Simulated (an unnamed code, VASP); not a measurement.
This is a calculation of Al3Cu for the unnamed code.

input.yaml

```yaml
crystal:
  lattice:
    - [2.7784054294, 0.0, 0.0]
    - [0.0, 2.7784054294, 0.0]
    - [0.0, 0.0, 7.51340341]
  atoms:
    - { symbol: Cu, position: [-0.009526, 0.006781, -0.004226] }
    - { symbol: Al, position: [0.495012, 0.499183, 0.771873] }
    - { symbol: Al, position: [0.500286, 0.499977, 0.230683] }
    - { symbol: Al, position: [0.004466, -0.005605, 0.49774] }
kpoints:
  mp_grid: { grid: [10, 10, 4] }
scf:
  occupations: { method: fermi_dirac, width: 0.05 }
hamiltonian:
  xc: pbesol
  pseudopotentials: { kind: all_electron, lapw: { basis_error: 0.001 } }
output:
  forces: true
  stress: true
  eigenvalues: true
  populations: true
```

Potentials or basis: all-electron LAPW, scalar-relativistic.

Launch:

```sh
$ dft run input.yaml --threads 2 --pin off --max-ram 8192MiB --backend cpu --events-out ev --progress --plain --runs-dir out
```

Question: Set up the same calculation for VASP 6.6.1. Potentials there: VASP PAW PBE potentials, release 64 (Cu, Al).

Answer: As run (the cutoff follows the program's own potentials):

Contents of INCAR:

```
ALGO = Fast
EDIFF = 1E-6
ENCUT = 520
GGA = PS
ISIF = 2
ISMEAR = -1
LASPH = T
LCHARG = F
LREAL = F
LWAVE = F
NBANDS = 18
NELM = 60
PREC = Accurate
SIGMA = 0.05
```

Contents of KPOINTS:

```
k-points
0
Gamma
  10 10 4
```

Contents of POSCAR:

```
Al3Cu
1.0
    2.7784054294      0.0000000000      0.0000000000
    0.0000000000      2.7784054294      0.0000000000
    0.0000000000      0.0000000000      7.5134034100
Cu Al
1 3
Direct
   -0.0095260000      0.0067810000     -0.0042260000
    0.4950120000      0.4991830000      0.7718730000
    0.5002860000      0.4999770000      0.2306830000
    0.0044660000     -0.0056050000      0.4977400000
```

Potentials or basis: VASP PAW PBE potentials, release 64 (Cu, Al).

The run is started by

```sh
$ cat potpaw_PBE.64/Cu/POTCAR potpaw_PBE.64/Al/POTCAR > POTCAR
$ mpirun -np 1 vasp_std > vasp.out
```

Both were run:

|  | VASP | unnamed code | unnamed code less VASP |
| --- | --- | --- | --- |
| gap on the k mesh at the Fermi level (eV) | none | none | - |
| pressure (GPa) | 1.2 | 0.9 | -0.28 |
| largest component of the traceless stress (GPa) | 1.19 | 1.19 | -0.001 |
| rms of the force components (eV/Å) | 0.189 | 0.194 | +0.0057 |

Atom by atom the forces differ by 0.008 eV/Å (rms over components). A gap of «none» marks a metal or a gap that the smearing closes. The unnamed code ran all-electron here, so the differences hold the error of VASP's frozen core and of both bases.

Caveats: the PAW data sets were made with another functional, which shifts forces and pressure a little (VASP).

Cost of the runs:

|  | unnamed code | VASP |
| --- | --- | --- |
| wall time | 99 s | not given |
| run on | 2 threads | 1 core |
| processor | Arm Neoverse V1 | Intel Xeon 6975P-C (Granite Rapids) |
| launch command | `dft run input.yaml --threads 2 --pin off --max-ram 8192MiB --backend cpu --events-out ev --progress --plain --runs-dir out` | `mpirun -np 1 vasp_std > vasp.out` |

Each run was timed once on a host shared with other jobs, which can slow it. A time includes anything else that the run computed. The unnamed code was a development build. These times show the scale of the cost.
